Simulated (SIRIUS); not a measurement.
# CrB2 (P6/mmm) in SIRIUS: notebook, part 2 of 2

SIRIUS 7.12.0. The steps go on from the part before.

### 3 Single point, PBEsol, collinear spin, ferromagnetic start

File sirius.json:

```json
{
  "control": {
    "processing_unit": "cpu",
    "std_evp_solver_name": "lapack",
    "gen_evp_solver_name": "lapack",
    "verbosity": 2,
    "print_forces": true,
    "ortho_rf": true,
    "use_second_variation": true,
    "rmt_max": 3.0,
    "num_bands_to_print": 24,
    "save_wf": true
  },
  "parameters": {
    "electronic_structure_method": "full_potential_lapwlo",
    "xc_functionals": ["XC_GGA_X_PBE_SOL", "XC_GGA_C_PBE_SOL"],
    "core_relativity": "dirac",
    "valence_relativity": "iora",
    "num_fv_states": 24,
    "smearing": "cold",
    "smearing_width": 0.0007349864,
    "pw_cutoff": 21,
    "gk_cutoff": 4.09,
    "lmax_apw": 10,
    "lmax_rho": 8,
    "lmax_pot": 8,
    "num_mag_dims": 1,
    "auto_rmt": 0,
    "ngridk": [10, 10, 9],
    "shiftk": [0, 0, 0],
    "num_dft_iter": 80,
    "energy_tol": 1e-07,
    "density_tol": 1e-05,
    "use_symmetry": true
  },
  "settings": {"tol_ne": 1e-10},
  "iterative_solver": {"type": "exact"},
  "mixer": {"type": "anderson", "beta": 0.4, "max_history": 8},
  "unit_cell": {
    "lattice_vectors": [[1.0, 0.0, 0.0], [-0.500000000009, 0.86602540378, 0.0], [0.0, 0.0, 1.033670033677]],
    "atom_types": ["B", "Cr"],
    "atom_files": {"B": "B.json", "Cr": "Cr.json"},
    "atoms": {
      "B": [[0.6666666667, 0.3333333333, 0.5, 0.0, 0.0, 0.0], [0.3333333333, 0.6666666667, 0.5, 0.0, 0.0, 0.0]],
      "Cr": [[0.0, 0.0, 0.0, 0.0, 0.0, 3.0]]
    },
    "lattice_vectors_scale": 5.6124865901
  }
}
```

File B.json:

```json
{
  "name": "boron",
  "symbol": "B",
  "number": 5,
  "mass": 10.811,
  "rmin": 1e-06,
  "rmt": 1.59,
  "nrmt": 800,
  "rinf": 17.81,
  "core": "",
  "valence": [
    {"basis": [{"enu": 0.23, "dme": 0, "n": 0, "auto": 0}, {"enu": 0.23, "dme": 1, "n": 0, "auto": 0}]},
    {"l": 0, "n": 1, "basis": [{"enu": 0.2759, "dme": 0, "n": 0, "auto": 0}]},
    {"l": 1, "n": 2, "basis": [{"enu": 0.33, "dme": 0, "n": 0, "auto": 0}]},
    {"l": 2, "n": 3, "basis": [{"enu": 0.33, "dme": 0, "n": 0, "auto": 0}]},
    {"l": 3, "n": 4, "basis": [{"enu": 0.33, "dme": 0, "n": 0, "auto": 0}]}
  ],
  "lo": [
    {
      "l": 0,
      "basis": [{"enu": 0.2759, "dme": 0, "n": 0, "auto": 0}, {"enu": 0.2759, "dme": 1, "n": 0, "auto": 0}]
    },
    {
      "l": 0,
      "basis": [{"enu": 0.2759, "dme": 1, "n": 0, "auto": 0}, {"enu": 0.2759, "dme": 2, "n": 0, "auto": 0}]
    },
    {
      "l": 0,
      "basis": [{"enu": -6.0964, "dme": 0, "n": 1, "auto": 1}, {"enu": -6.0964, "dme": 1, "n": 1, "auto": 1}]
    },
    {
      "l": 0,
      "basis": [{"enu": 0.2759, "dme": 0, "n": 0, "auto": 0}, {"enu": 5.0225, "dme": 0, "n": 0, "auto": 0}]
    },
    {"l": 1, "basis": [{"enu": 0.33, "dme": 0, "n": 0, "auto": 0}, {"enu": 0.33, "dme": 1, "n": 0, "auto": 0}]},
    {"l": 1, "basis": [{"enu": 0.33, "dme": 1, "n": 0, "auto": 0}, {"enu": 0.33, "dme": 2, "n": 0, "auto": 0}]},
    {"l": 1, "basis": [{"enu": 0.33, "dme": 0, "n": 0, "auto": 0}, {"enu": 5.7886, "dme": 0, "n": 0, "auto": 0}]},
    {"l": 2, "basis": [{"enu": 0.33, "dme": 0, "n": 0, "auto": 0}, {"enu": 0.33, "dme": 1, "n": 0, "auto": 0}]},
    {"l": 2, "basis": [{"enu": 0.33, "dme": 1, "n": 0, "auto": 0}, {"enu": 0.33, "dme": 2, "n": 0, "auto": 0}]},
    {"l": 2, "basis": [{"enu": 0.33, "dme": 0, "n": 0, "auto": 0}, {"enu": 6.5006, "dme": 0, "n": 0, "auto": 0}]},
    {"l": 3, "basis": [{"enu": 0.33, "dme": 0, "n": 0, "auto": 0}, {"enu": 0.33, "dme": 1, "n": 0, "auto": 0}]}
  ],
  "free_atom": [... radial grid and density of the free atom, the start of the SCF ...]
}
```

File Cr.json:

```json
{
  "name": "chromium",
  "symbol": "Cr",
  "number": 24,
  "mass": 51.9961,
  "rmin": 1e-06,
  "rmt": 2.18,
  "nrmt": 800,
  "rinf": 17.91,
  "core": "1s2s2p",
  "valence": [
    {"basis": [{"enu": 0.23, "dme": 0, "n": 0, "auto": 0}, {"enu": 0.23, "dme": 1, "n": 0, "auto": 0}]},
    {"l": 0, "n": 1, "basis": [{"enu": 0.33, "dme": 0, "n": 0, "auto": 0}]},
    {"l": 1, "n": 2, "basis": [{"enu": 0.33, "dme": 0, "n": 0, "auto": 0}]},
    {"l": 2, "n": 3, "basis": [{"enu": 0.33, "dme": 0, "n": 0, "auto": 0}]},
    {"l": 3, "n": 4, "basis": [{"enu": 0.33, "dme": 0, "n": 0, "auto": 0}]}
  ],
  "lo": [
    {"l": 0, "basis": [{"enu": 0.33, "dme": 0, "n": 0, "auto": 0}, {"enu": 0.33, "dme": 1, "n": 0, "auto": 0}]},
    {
      "l": 0,
      "basis": [{"enu": -2.2526, "dme": 0, "n": 3, "auto": 1}, {"enu": -2.2526, "dme": 1, "n": 3, "auto": 1}]
    },
    {
      "l": 0,
      "basis": [{"enu": -2.2526, "dme": 1, "n": 3, "auto": 1}, {"enu": 0.33, "dme": 0, "n": 0, "auto": 0}]
    },
    {"l": 0, "basis": [{"enu": 0.33, "dme": 0, "n": 0, "auto": 0}, {"enu": 3.6967, "dme": 0, "n": 0, "auto": 0}]},
    {"l": 1, "basis": [{"enu": 0.33, "dme": 0, "n": 0, "auto": 0}, {"enu": 0.33, "dme": 1, "n": 0, "auto": 0}]},
    {
      "l": 1,
      "basis": [{"enu": -1.2196, "dme": 0, "n": 3, "auto": 1}, {"enu": -1.2196, "dme": 1, "n": 3, "auto": 1}]
    },
    {
      "l": 1,
      "basis": [{"enu": -1.2196, "dme": 1, "n": 3, "auto": 1}, {"enu": 0.33, "dme": 0, "n": 0, "auto": 0}]
    },
    {"l": 1, "basis": [{"enu": 0.33, "dme": 0, "n": 0, "auto": 0}, {"enu": 4.2017, "dme": 0, "n": 0, "auto": 0}]},
    {"l": 2, "basis": [{"enu": 0.33, "dme": 0, "n": 0, "auto": 0}, {"enu": 0.33, "dme": 1, "n": 0, "auto": 0}]},
    {"l": 2, "basis": [{"enu": 0.33, "dme": 1, "n": 0, "auto": 0}, {"enu": 0.33, "dme": 2, "n": 0, "auto": 0}]},
    {"l": 2, "basis": [{"enu": 0.33, "dme": 0, "n": 0, "auto": 0}, {"enu": 3.6126, "dme": 0, "n": 0, "auto": 0}]},
    {"l": 3, "basis": [{"enu": 0.33, "dme": 0, "n": 0, "auto": 0}, {"enu": 0.33, "dme": 1, "n": 0, "auto": 0}]},
    {"l": 3, "basis": [{"enu": 0.33, "dme": 0, "n": 0, "auto": 0}, {"enu": 3.9913, "dme": 0, "n": 0, "auto": 0}]}
  ],
  "free_atom": [... radial grid and density of the free atom, the start of the SCF ...]
}
```

File sirius_start.json:

```json
{
  "control": {
    "processing_unit": "cpu",
    "std_evp_solver_name": "lapack",
    "gen_evp_solver_name": "lapack",
    "verbosity": 1,
    "print_forces": false,
    "ortho_rf": true,
    "use_second_variation": true,
    "rmt_max": 3.0,
    "num_bands_to_print": 24,
    "save_wf": false
  },
  "parameters": {
    "electronic_structure_method": "full_potential_lapwlo",
    "xc_functionals": ["XC_LDA_X", "XC_LDA_C_PW"],
    "core_relativity": "dirac",
    "valence_relativity": "iora",
    "num_fv_states": 24,
    "smearing": "fermi_dirac",
    "smearing_width": 0.0055123983,
    "pw_cutoff": 21,
    "gk_cutoff": 3.27,
    "lmax_apw": 10,
    "lmax_rho": 8,
    "lmax_pot": 8,
    "num_mag_dims": 1,
    "auto_rmt": 0,
    "ngridk": [4, 4, 4],
    "shiftk": [0, 0, 0],
    "num_dft_iter": 30,
    "energy_tol": 0.01,
    "density_tol": 0.05,
    "use_symmetry": true
  },
  "settings": {"tol_ne": 1e-10},
  "iterative_solver": {"type": "exact"},
  "mixer": {"type": "anderson", "beta": 0.4, "max_history": 8},
  "unit_cell": {
    "lattice_vectors": [[1.0, 0.0, 0.0], [-0.500000000009, 0.86602540378, 0.0], [0.0, 0.0, 1.033670033677]],
    "atom_types": ["B", "Cr"],
    "atom_files": {"B": "B.json", "Cr": "Cr.json"},
    "atoms": {
      "B": [[0.6666666667, 0.3333333333, 0.5, 0.0, 0.0, 0.0], [0.3333333333, 0.6666666667, 0.5, 0.0, 0.0, 0.0]],
      "Cr": [[0.0, 0.0, 0.0, 0.0, 0.0, 3.0]]
    },
    "lattice_vectors_scale": 5.6124865901
  }
}
```

Potentials or basis: all-electron FP-LAPW, apw+lo standard.

Launch:

```
OMP_NUM_THREADS=1 sirius.scf --input=sirius_start.json --output=start.json
OMP_NUM_THREADS=1 sirius.scf --input=sirius.json --output=output.json --task=1
```

The program printed:

```text
[info] SIRIUS version : 7.12.0
[info] number of MPI ranks           : 1
[info] MPI grid                      : 1 1
[info] maximum number of OMP threads : 1
[fft] FFT context for density and potential
[fft] =====================================
[fft]   plane wave cutoff                     : 21
[fft]   grid size                             : 40 40 45   total : 72000
[fft]   grid limits                           : -19 20   -19 20   -22 22
[fft]   number of G-vectors within the cutoff : 24717
[fft]   number of G-shells                    : 1281
[fft] FFT context for coarse grid
[fft] =====================================
[fft]   plane wave cutoff                     : 8.18
[fft]   grid size                             : 18 18 18   total : 5832
[fft]   grid limits                           : -8 9   -8 9   -8 9
[fft]   number of G-vectors within the cutoff : 1509
[fft]   number of G-shells                    : 105
[unit cell] lattice vectors
[unit cell]   a1 :       5.6124865901      0.0000000000      0.0000000000
[... 537 lines left out ...]
[find] enuc                           :   -1319.68165751
[find] <rho|V^{XC}>                   :     -72.79417869
[find] <rho|E^{XC}>                   :     -55.70574540
[find] <mag|B^{XC}>                   :      -0.02715976
[find] <rho|V^{H}>                    :   -1669.49357607
[find] smearing (-TS)                 :       0.00000142
[find] SCF correction                 :      -0.00000218
[find] Total energy                   :   -1099.34297880 (Ha),   -2198.68595759 (Ry)
[find] Free energy (E-TS)             :   -1099.34297738 (Ha),   -2198.68595476 (Ry)
[find] band gap (eV)                  :       0.00000000
[find] Efermi                         :       0.42993379
[ground_state]
[ground_state] ==== total Forces in Ha/bohr =====
[ground_state] atom:    0, force:      -0.0000000      0.0000000     -0.0000000
[ground_state] atom:    1, force:       0.0000000     -0.0000000      0.0000000
[ground_state] atom:    2, force:       0.0000000      0.0000000      0.0000000
[ground_state] ==== contribution from density =====
[ground_state] atom:    0, force:      -0.0000000      0.0000000     -0.0000000
[ground_state] atom:    1, force:       0.0000000     -0.0000000      0.0000000
[ground_state] atom:    2, force:       0.0000000      0.0000000      0.0000000
[ground_state] ==== contribution from Hartree potential =====
[ground_state] atom:    0, force:       0.0000000     -0.0000000     -0.0000000
[ground_state] atom:    1, force:       0.0000000      0.0000000      0.0000000
[ground_state] atom:    2, force:       0.0000000      0.0000000      0.0000000
[ground_state] ==== contribution from IBS =====
[ground_state] atom:    0, force:      -0.0000000      0.0000000      0.0000000
[ground_state] atom:    1, force:       0.0000000     -0.0000000      0.0000000
[ground_state] atom:    2, force:       0.0000000      0.0000000      0.0000000
```

Wall time 13 min (1 thread of Arm Neoverse V1, shared host); peak memory 0.78 GiB.

What came out:

```
Free energy                                       : -29914.6464 eV
Band gap on the k mesh                            : none (metal or under the smearing width)
Net moment                                        : 1.10 μB per cell
Site moments                                      : Cr +1.07; B -0.01 μB
All electrons inside the program's atomic spheres : Cr 22.40; B 3.62 (radii B 1.59, Cr 2.18 bohr)
```

Caveat: a cell with one magnetic atom can't hold antiferromagnetic order, which such compounds often take.
